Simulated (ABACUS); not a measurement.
# Cu3N (Pm-3m) in ABACUS: a series of runs

One crystal, Cu3N, is run at these levels: PBE; tasks: equation of state.

All numbers are computed with ABACUS 3.10.1; they aren't measurements. Logs are shortened: lines on timing, memory, paths and dates and some standing lists are left out, and cuts for length are marked.

## 1. The crystal as given

The structure is cubic, space group Pm-3m (No. 221). Conventional cell: a = 3.807 Å, b = 3.807 Å, c = 3.807 Å, α = 90.00°, β = 90.00°, γ = 90.00°. Cu (site symmetry 4/mmm) has 2 N at 1.90 Å as nearest neighbours. N (site symmetry m-3m) has 6 Cu at 1.90 Å as nearest neighbours.

## 2. Equation of state, PBE, 12.97 Å³/atom (volume scaled by 0.94)

The input, INPUT:

```
INPUT_PARAMETERS
suffix              Cu3N
calculation         scf
basis_type          pw
pseudo_dir          ./
symmetry            1
dft_functional      pbe
ecutwfc             92
pseudo_rcut         7
nspin               1
nbands              38
ks_solver           dav
smearing_method     fd
smearing_sigma      0.00367493
scf_thr             1e-08
scf_nmax            100
mixing_type         broyden
mixing_beta         0.7
cal_force           1
cal_stress          1
kpar                4
```

The input, STRU:

```
ATOMIC_SPECIES
Cu 63.5460 Cu_ONCV_PBE-1.2.upf
N 14.0070 N_ONCV_PBE-1.2.upf

LATTICE_CONSTANT
1.8897261246

LATTICE_VECTORS
3.7292843159 0.0000000000 0.0000000000
0.0000000000 3.7292843159 0.0000000000
0.0000000000 0.0000000000 3.7292843159

ATOMIC_POSITIONS
Cartesian

Cu
0.0
3
0.0000000000 0.0000000000 1.8646421580 1 1 1
0.0000000000 1.8646421580 0.0000000000 1 1 1
1.8646421580 0.0000000000 0.0000000000 1 1 1

N
0.0
1
0.0000000000 0.0000000000 0.0000000000 1 1 1
```

The input, KPT:

```
K_POINTS
0
Gamma
5 5 5 0 0 0
```

Potentials or basis: SG15 ONCV 1.2 PBE, plane waves.

The run is started by

```console
$ OMP_NUM_THREADS=1 mpirun -np 4 abacus > log
```

running log:

```text
ABACUS v3.10.1

               Atomic-orbital Based Ab-initio Computation at UStc

 ------------------------------------------------------------------------------------

 READING GENERAL INFORMATION
                           global_out_dir = OUT.Cu3N/
                           global_in_card = INPUT
                               pseudo_dir = ./
                              orbital_dir =
                                    DSIZE = 4
                                    GSIZE = 1

 READING UNITCELL INFORMATION
                                    ntype = 2
                  lattice constant (Bohr) = 1.88973
              lattice constant (Angstrom) = 1

 READING ATOM TYPE 1
                               atom label = Cu
                      L=0, number of zeta = 1
                      L=1, number of zeta = 1
                      L=2, number of zeta = 1
             number of atom for this type = 3

 READING ATOM TYPE 2
                               atom label = N
                      L=0, number of zeta = 1
                      L=1, number of zeta = 1
                      L=2, number of zeta = 1
             number of atom for this type = 1

                        TOTAL ATOM NUMBER = 4
CARTESIAN COORDINATES ( UNIT =       1.889726124600 Bohr ).
    atom                   x                   y                   z     mag                  vx                  vy                  vz
tauc_Cu1            0.0000000000        0.0000000000        1.8646421580  0.0000        0.0000000000        0.0000000000        0.0000000000
tauc_Cu2            0.0000000000        1.8646421580        0.0000000000  0.0000        0.0000000000        0.0000000000        0.0000000000
tauc_Cu3            1.8646421580        0.0000000000        0.0000000000  0.0000        0.0000000000        0.0000000000        0.0000000000
tauc_N1            0.0000000000        0.0000000000        0.0000000000  0.0000        0.0000000000        0.0000000000        0.0000000000

                          Volume (Bohr^3) = 350.004
                             Volume (A^3) = 51.8652

 Lattice vectors: (Cartesian coordinate: in unit of a_0)
             +3.72928                  +0                  +0
                   +0            +3.72928                  +0
                   +0                  +0            +3.72928
 Reciprocal vectors: (Cartesian coordinate: in unit of 2 pi/a_0)
            +0.268148                  -0                  +0
                   -0           +0.268148                  -0
                   +0                  -0           +0.268148
 The esolver type has been set to : ksdft_pw

                PAO radial cut off (Bohr) = 7

 Read in pseudopotential file is Cu_ONCV_PBE-1.2.upf
                     pseudopotential type = NC
          exchange-correlation functional = PBE
                 nonlocal core correction = 0
                        valence electrons = 19
                                     lmax = 2
                           number of zeta = 0
                     number of projectors = 6
                           L of projector = 0
[... 5 lines left out ...]
                PAO radial cut off (Bohr) = 7

 Read in pseudopotential file is N_ONCV_PBE-1.2.upf
                     pseudopotential type = NC
[... 139 lines left out ...]
 Cu non-local projectors:
 projector 1 L=0
 projector 2 L=0
 projector 3 L=1
 projector 4 L=1
 projector 5 L=2
 projector 6 L=2
 N non-local projectors:
 projector 1 L=0
 projector 2 L=0
 projector 3 L=1
 projector 4 L=1
      TOTAL NUMBER OF NONLOCAL PROJECTORS = 62

 Init Non-Local PseudoPotential table :
 Init Non-Local-Pseudopotential done.

                                     npwx = 5198

 -------------------------------------------
 SELF-CONSISTENT
 -------------------------------------------
                                 init_chg = atomic

 PW ALGORITHM --------------- ION=   1  ELEC=   1--------------------------------

 Notice: Threshold on eigenvalues was too large.
 hsover_error=0.62 > DRHO=0.45518
 Origin diag ethr = 0.01
 New diag ethr = 0.000734162

 Density error is 0.46198226362
                          Error Threshold = 0.000734161703956
----------------------------------------------------------
     Energy           Rydberg                 eV
----------------------------------------------------------
 E_KohnSham     -1115.2566502233     -15173.8451754301
 E_Harris       -1101.9747232972     -14993.1352888146
 E_Fermi        0.8993991192         12.2369527975
----------------------------------------------------------
[... 99 lines left out ...]
 Density error is 7.75473632988e-09
                          Error Threshold = 4.22402008989e-11
----------------------------------------------------------
     Energy           Rydberg                 eV
----------------------------------------------------------
 E_KohnSham     -1115.4377862713     -15176.3096577959
 E_KS(sigma->0) -1115.4377862627     -15176.3096576794
 E_Harris       -1115.4388271562     -15176.3238197615
 E_band         -95.6278963070       -1301.0842775286
 E_one_elec     -793.1100976736      -10790.8164696974
 E_Hartree      420.3610991253       5719.3061656469
 E_xc           -109.8035401968      -1493.9538072485
 E_Ewald        -632.8852475091      -8610.8455462638
 E_entropy(-TS) -0.0000000171        -0.0000002331
 E_descf        0.0000000000         0.0000000000
 E_exx          0.0000000000         0.0000000000
 E_Fermi        0.9706704857         13.2066494866
----------------------------------------------------------

 charge density convergence is achieved
 final etot is -15176.309658 eV
 EFERMI = 13.206649487 eV

 STATE ENERGY(eV) AND OCCUPATIONS    NSPIN == 1
 1/3 kpoint (Cartesian) = 0.0000 0.0000 0.0000 (5185 pws)
       1       -99.9377      0.0160000
       2       -99.9285      0.0160000
       3       -99.9285      0.0160000
       4       -57.5919      0.0160000
       5       -57.5919      0.0160000
       6       -57.5919      0.0160000
[... 110 lines left out ...]
      37        21.2954    5.30509e-72
      38        22.6910    4.00440e-84

------------------------------------------------------------------------------------------
 TOTAL-FORCE (eV/Angstrom)
------------------------------------------------------------------------------------------
                       Cu1         0.0000000000         0.0000000000         0.0000000000
                       Cu2         0.0000000000         0.0000000000         0.0000000000
                       Cu3         0.0000000000         0.0000000000         0.0000000000
                        N1         0.0000000000         0.0000000000         0.0000000000
------------------------------------------------------------------------------------------

----------------------------------------------------------------
 TOTAL-STRESS (KBAR)
----------------------------------------------------------------
       110.8342942041         0.0000000000        -0.0000000000
         0.0000000000       110.8342942041         0.0000000000
        -0.0000000000         0.0000000000       110.8342942041
----------------------------------------------------------------
 TOTAL-PRESSURE: 110.834294 KBAR

 --------------------------------------------
 !FINAL_ETOT_IS -15176.3096577959495335 eV
 --------------------------------------------
```

Run time: 45 s. Hardware: 4 MPI ranks of AMD EPYC, shared host; peak memory 0.48 GiB.

What came out:

| Property | Result |
| --- | --- |
| Free energy | -15176.3097 eV |
| Pressure | 11.1 GPa |
| Band gap on the k mesh | 1.43 eV, indirect (least direct gap 1.76 eV) |

Caveat: an odd mesh through Γ misses points on the zone boundary, where band edges often lie.

## 3. Equation of state, PBE, 13.52 Å³/atom (volume scaled by 0.98)

INPUT is that of step 2.

The input, STRU:

```
ATOMIC_SPECIES
Cu 63.5460 Cu_ONCV_PBE-1.2.upf
N 14.0070 N_ONCV_PBE-1.2.upf

LATTICE_CONSTANT
1.8897261246

LATTICE_VECTORS
3.7814488946 0.0000000000 0.0000000000
0.0000000000 3.7814488946 0.0000000000
0.0000000000 0.0000000000 3.7814488946

ATOMIC_POSITIONS
Cartesian

Cu
0.0
3
0.0000000000 0.0000000000 1.8907244473 1 1 1
0.0000000000 1.8907244473 0.0000000000 1 1 1
1.8907244473 0.0000000000 0.0000000000 1 1 1

N
0.0
1
0.0000000000 0.0000000000 0.0000000000 1 1 1
```

KPT is that of step 2.

Potentials or basis: SG15 ONCV 1.2 PBE, plane waves.

The run is started by

```console
$ OMP_NUM_THREADS=1 mpirun -np 4 abacus > log
```

Run time: 46 s. Hardware: 4 MPI ranks of AMD EPYC, shared host; peak memory 0.52 GiB.

Results (log left out):

```
Free energy            : -15176.4196 eV
Pressure               : 4.8 GPa
Band gap on the k mesh : 1.39 eV, indirect (least direct gap 1.80 eV)
```

Caveat: an odd mesh through Γ misses points on the zone boundary, where band edges often lie.

## 4. Equation of state, PBE, 14.07 Å³/atom (volume scaled by 1.02)

INPUT is that of step 3.

The input, STRU:

```
ATOMIC_SPECIES
Cu 63.5460 Cu_ONCV_PBE-1.2.upf
N 14.0070 N_ONCV_PBE-1.2.upf

LATTICE_CONSTANT
1.8897261246

LATTICE_VECTORS
3.8322126553 0.0000000000 0.0000000000
0.0000000000 3.8322126553 0.0000000000
0.0000000000 0.0000000000 3.8322126553

ATOMIC_POSITIONS
Cartesian

Cu
0.0
3
0.0000000000 0.0000000000 1.9161063276 1 1 1
0.0000000000 1.9161063276 0.0000000000 1 1 1
1.9161063276 0.0000000000 0.0000000000 1 1 1

N
0.0
1
0.0000000000 0.0000000000 0.0000000000 1 1 1
```

KPT is that of step 3.

The run is started by

```console
$ OMP_NUM_THREADS=1 mpirun -np 4 abacus > log
```

It took 47 s on 4 MPI ranks of AMD EPYC, shared host; peak memory 0.52 GiB.

Results (log left out):

```
Free energy            : -15176.4517 eV
Pressure               : -0.1 GPa
Band gap on the k mesh : 1.25 eV, indirect (least direct gap 1.84 eV)
```

Caveat: an odd mesh through Γ misses points on the zone boundary, where band edges often lie.

## 5. Equation of state, PBE, 14.62 Å³/atom (volume scaled by 1.06)

INPUT is that of step 4.

The input, STRU:

```
ATOMIC_SPECIES
Cu 63.5460 Cu_ONCV_PBE-1.2.upf
N 14.0070 N_ONCV_PBE-1.2.upf

LATTICE_CONSTANT
1.8897261246

LATTICE_VECTORS
3.8816660150 0.0000000000 0.0000000000
0.0000000000 3.8816660150 0.0000000000
0.0000000000 0.0000000000 3.8816660150

ATOMIC_POSITIONS
Cartesian

Cu
0.0
3
0.0000000000 0.0000000000 1.9408330075 1 1 1
0.0000000000 1.9408330075 0.0000000000 1 1 1
1.9408330075 0.0000000000 0.0000000000 1 1 1

N
0.0
1
0.0000000000 0.0000000000 0.0000000000 1 1 1
```

KPT is that of step 4.

The run is started by

```console
$ OMP_NUM_THREADS=1 mpirun -np 4 abacus > log
```

Wall time 59 s (4 MPI ranks of AMD EPYC, shared host); peak memory 0.52 GiB.

Results (log left out):

- Free energy: -15176.4218 eV
- Pressure: -4.2 GPa
- Band gap on the k mesh: 1.11 eV, indirect (least direct gap 1.88 eV)

Caveat: an odd mesh through Γ misses points on the zone boundary, where band edges often lie.

## 6. Equation of state, PBE

Potentials or basis: SG15 ONCV 1.2 PBE, plane waves.

No new run: the results of the series are fitted here.

What came out:

| Property | Result |
| --- | --- |
| Equilibrium volume | 14.06 Å³/atom |
| Bulk modulus | 115 GPa |
| Pressure derivative of the bulk modulus | 4.7 (rough: it moves with the points fitted) |

Energy against volume, from the lowest point:
| volume (Å³/atom) | energy (meV/atom) |
| --- | --- |
| 12.966 | 35.51 |
| 13.518 | 8.03 |
| 14.070 | 0.00 |
| 14.622 | 7.48 |

Caveat: the run has no spin polarisation. Zero-point motion and thermal expansion aren't in these numbers.
